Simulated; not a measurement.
# ZnSnAs2 single point

The input, for the program (plane waves, PAW):

```yaml
crystal:
  lattice:
    - [0.0, 5.920963, 0.0]
    - [5.920963, 0.0, 0.0]
    - [2.960481, 2.960481, -5.920963]
  atoms:
    - { symbol: Sn, position: [0.5, 0.5, 0.0] }
    - { symbol: Sn, position: [0.25, 0.75, 0.5] }
    - { symbol: As, position: [0.375, 0.362, 0.75] }
    - { symbol: As, position: [0.638, 0.125, 0.25] }
    - { symbol: As, position: [0.875, 0.888, 0.75] }
    - { symbol: As, position: [0.112, 0.625, 0.25] }
    - { symbol: Zn, position: [0.0, 0.0, 0.0] }
    - { symbol: Zn, position: [0.75, 0.25, 0.5] }
  symmetry: { tolerance: 0.0003 }
kpoints:
  mp_grid: { grid: [7, 7, 7], shift: [0, 0, 0] }
  band_path:
    path:
      - [0.0, 0.0, 0.0]
      - [0.5, 0.5, 0.5]
      - [0.5, 0.5, 0.25]
      - [0.0, 0.5, 0.0]
      - [0.0, 0.0, 0.0]
      - [0.0, 0.0, -0.5]
      - [0.0, 0.375, -0.3125]
      - [0.0, 0.625, 0.3125]
      - [0.0, 0.0, 0.0]
      - [0.5, 0.5, 0.5]
      - [0.375, 0.625, 0.5]
    npoints: 6
magnetization:
  spin_polarized: false
scf:
  occupations: { method: fermi_dirac, width: 0.1156 }
  lower_state_search: "off"
  max_iter: 200
hamiltonian:
  pseudopotentials: { kind: paw }
  xc: r2scan
basis:
  ecutwfc: 500
  fft_grid_basis: typed
output:
  forces: true
  stress: true
  eigenvalues: true
  bader: true
  populations: true
  elf: true
  write_potential: true
  volumetric_format: npy
  dos:
    e_range: [-12, 8]
    de: 0.05
    projected: { site_lists: { As: [As], Sn: [Sn], Zn: [Zn] } }
checkpoint:
  read: saved_state
```

The run starts from an earlier solution of this cell. 

Output (shortened):

```
Pseudopotentials: kind: paw
Pseudopotential: Sn, paw, valence charge 14, recommended cutoff 500 eV (meta_gga), Sn.paw
Pseudopotential: As, paw, valence charge 15, recommended cutoff 500 eV (meta_gga), As.paw
Pseudopotential: Zn, paw, valence charge 12, recommended cutoff 500 eV (meta_gga), Zn.paw
Functional definition: r2SCAN
  exchange = r2scan_x(k0 = k0, k1 = k1, a1 = a1)
  correlation = r2scan_c
Crystal: 8 atoms, lattice volume = 207.576 Å³
Basis set: ecut = 500 eV, 5293 PW (Γ), exchange–correlation on 180×180×216 points (64 copies of the dense FFT grid, shifted against one another)
Bands: 68, of which v1, the nominal top of the filled ones, is band 56 counted from 1 (55 counted from 0)
Symmetry: 8 space group operations
Space group: I-42d (ITA 122), of the structure as read, at distance tolerance 1.8e-3 Å
k-points: 40 of 343 (time reversal used)
Initial density: read from a saved state, or passed on in memory by an earlier SCF of this step, an earlier step, the calling program or the single point that the run made first
Functional: x = r2scan, c = r2scan; τ floored in thin density (d = 2e-4 eV/Å³)
Free energy (F): -38188.9591 eV
Harris-Foulkes:  -38188.9591 eV  (|F-HF|=1.89e-10)
Internal energy: -38188.9559 eV  (E = F + TS)
E sigma→0 (E₀):  -38188.9575 eV
Entropy (-TS):   -0.0033 eV (-0.407 meV/atom)
Fermi energy:    7.7943 eV
--- Per-component energies (eV) ---
  E_band       = -1350.4805
  E_kinetic    = 1044.3202
  E_local      = -13772.6726  (includes V_loc(G=0)·N_el)
  E_nonlocal   = -1511.1399
  E_hartree    = 7088.3453
  E_xc         = -1290.8139
  E_vxc        = -649.6117  (∫ρ·V_xc dr)
  E_paw        = -19413.6239  (= ΣΔE_a)
  E_vpaw       = -674.7036  (= ΣTr[D̂ρ^β])
  E_aug_tail   = -0.0001  (compensation charges beyond the density's cutoff)
  E_vtau       = 36.6456  (kinetic-family band-sum trace: ∫τ·v_τ [+ j·A + Jᵃ·Aᵃ] dr)
  E_ewald      = -10328.6466
  E_core_change = -4.7242  (= ΣΔE_core)
  E_smearing   = -0.0033  (= −TS)
--- Forces (eV/Å), atoms counted from 1 ---
  atom   1  Sn     0.0000     0.0000     0.0000
  atom   2  Sn     0.0000     0.0000     0.0000
  atom   3  As    -0.4869     0.0000     0.0000
  atom   4  As     0.0000     0.4869     0.0000
  atom   5  As     0.4869     0.0000     0.0000
  atom   6  As     0.0000    -0.4869     0.0000
  atom   7  Zn     0.0000     0.0000     0.0000
  atom   8  Zn     0.0000     0.0000     0.0000
--- Stress (GPa, compression-positive) ---
       -1.0271       0.0000       0.0000
        0.0000      -1.0271       0.0000
        0.0000       0.0000      -1.2076
  P = ⅓ Tr σ = -1.0873 GPa (-10.873 kbar)
--- Löwdin populations: 8 sites ---
  site symbol       q [e]
     0     Sn     13.4316
     1     Sn     13.4316
     2     As     15.7618
     3     As     15.7618
     4     As     15.7618
     5     As     15.7618
     6     Zn     10.7742
     7     Zn     10.7742
  spilling = 0.0048 (of n_electrons = 112.0000)
--- Bader charges: 8 sites ---
  site symbol  charge [e]  shift [e]
     0     Sn      0.8374     0.0021
     1     Sn      0.8374     0.0021
     2     As     -0.7163     0.0020
     3     As     -0.7162     0.0020
     4     As     -0.7163     0.0020
     5     As     -0.7163     0.0020
     6     Zn      0.5952     0.0020
     7     Zn      0.5951     0.0020
```

Total energies depend on the potentials used, so only differences within one code and one set of settings carry meaning.

Origin: a database entry at a rescaled volume.

Run time: the run behind this (8 atoms in its input) took 5.3 min (wall time) on one thread (processor not recorded). The program was a development build.
